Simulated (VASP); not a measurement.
AlP: single point with LDA

The system is AlP.

```xyz
4
Lattice="3.8635 0.0000 0.0000 -1.9317 3.3459 0.0000 0.0000 0.0000 6.3414" Properties=species:S:1:pos:R:3 pbc="T T T"
Al    0.0000    2.2306    0.0004
Al    1.9317    1.1153    3.1712
P     0.0000    2.2306    2.3776
P     1.9317    1.1153    5.5483
```

Measurements of this composition are mostly on another form, of space group No. 216.

```
Program             : VASP 6.6.1
Task                : single point
Functional          : LDA
Potentials or basis : VASP PAW LDA potentials, release 64 (Al, P)
Cutoff              : 520 eV
k mesh              : 6 × 6 × 4
Occupations         : gaussian, width 0.1 eV
Spin                : no spin polarisation
```

```json
{
  "Pressure": "-1.8 GPa",
  "Largest force": "0.004 eV/Å",
  "Band gap on the k mesh": "1.80 eV, indirect (least direct gap 2.26 eV)"
}
```

Forces in eV/Å, atoms in the order of the input:
```
Al   0.000  0.000 -0.004
Al   0.000  0.000 -0.004
P    0.000  0.000  0.004
P    0.000  0.000  0.004
```

Levels at points of the mesh, in eV from the valence-band top:
```
           k point  band 5  band 6  band 7  band 8  band 9  band 10  band 11  band 12
(0.00, 0.00, 0.00)   -0.93   -0.12    0.00    0.00    2.26     3.08     4.14     4.14
(0.50, 0.00, 0.00)   -3.55   -2.20   -2.07   -0.86    1.80     3.26     3.87     4.64
(0.00, 0.00, 0.50)   -0.51   -0.51   -0.51   -0.51    3.08     3.08     4.67     4.67
(0.50, 0.00, 0.50)   -1.67   -1.67   -1.64   -1.64    2.16     2.16     3.17     3.17
```

Run time: 33 s on 1 thread of AMD EPYC 7R43 64-Core Processor (Zen 3), on a shared host, peak memory 0.13 GiB.

A k mesh can miss the band edges. Expect the measured gap to be larger: semilocal functionals such as LDA lack the derivative discontinuity.
